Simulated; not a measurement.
# Light or heavy electrons for an n-channel?

Plane-wave DFT, PBE, scalar-relativistic PAW potentials, cutoff 420 eV, no spin-orbit coupling; no spin polarisation. Relaxed crystals whose conduction band edge is a single valley at Γ; masses by central differences along the Cartesian axes of the standard setting.

```tsv
crystal	gap (eV)	gap kind	m_x	m_y	m_z (mₑ)
ZnS (P6_3mc)	2.08	direct	0.179	0.179	0.157
Ga₂Se₃ (Cc)	1.04	direct	0.16	0.162	0.124
ZnSe (P6_3mc)	1.19	direct	0.0974	0.0974	0.0881
AlN (P6_3mc)	4.03	direct	0.296	0.296	0.282
Ga₂O₃ (C2/m)	2.01	indirect	0.22	0.231	0.211
MgO (Fm-3m)	4.46	direct	0.337	0.337	0.337
```

Take a film 5 nm thick, normal along z, current along x, at 300 K. Work out the injection velocity, the density-of-states capacitance and the confinement shift.

For a non-degenerate gas v_T = √(2k_BT/πm_x) = 5.38×10⁶ cm/s ÷ √(m_x/mₑ); one valley with both spins has C_Q = e²√(m_x m_y)/πħ² = 66.9 μF/cm² × √(m_x m_y)/mₑ; hard walls lift the first subband by ħ²π²/(2m_z t²) = 376 meV nm² ÷ (t² m_z/mₑ).
| crystal | v_T (10⁷ cm/s) | C_Q (μF/cm²) | shift (meV) |
| --- | --- | --- | --- |
| ZnS (P6_3mc) | 1.27 | 12.0 | 96 |
| Ga₂Se₃ (Cc) | 1.34 | 10.8 | 121 |
| ZnSe (P6_3mc) | 1.72 | 6.5 | 171 |
| AlN (P6_3mc) | 0.99 | 19.8 | 53 |
| Ga₂O₃ (C2/m) | 1.15 | 15.1 | 71 |
| MgO (Fm-3m) | 0.93 | 22.5 | 45 |

With a gate oxide of 1 nm equivalent thickness (3.45 μF/cm²), which gives the most current per gate overdrive in the ballistic limit?

The gate capacitance is the series value C_G = 1/(1/C_ox + 1/C_Q), and the current goes as C_G v_T: ZnSe (P6_3mc) 1.00, Ga₂Se₃ (Cc) 0.90, ZnS (P6_3mc) 0.88, Ga₂O₃ (C2/m) 0.83, AlN (P6_3mc) 0.75, MgO (Fm-3m) 0.71 (relative). For an isotropic mass C_G v_T peaks where C_Q = C_ox, at about 0.05 mₑ. This measure doesn't part those within 10 % of the top value: ZnSe (P6_3mc), Ga₂Se₃ (Cc). C_Q is the degenerate value and v_T the non-degenerate one; at high drain bias only forward-going states fill, which halves C_Q, while degeneracy raises the velocity, so values within about 10 % of each other aren't ranked. Scattering and the charge centroid are left out, and so are side valleys, which confinement lifts less and can make the lowest. Members with gaps over 3 eV here are hard to dope and contact. Semilocal functionals give gaps too small and so, as a rule, masses too light.

Cost: about 28 core-minutes for the runs cited, on Intel Xeon Platinum 8259CL (Skylake/Cascade Lake), Intel Xeon Platinum 8488C (Sapphire Rapids), Arm Neoverse V2 and other processors (shared hosts).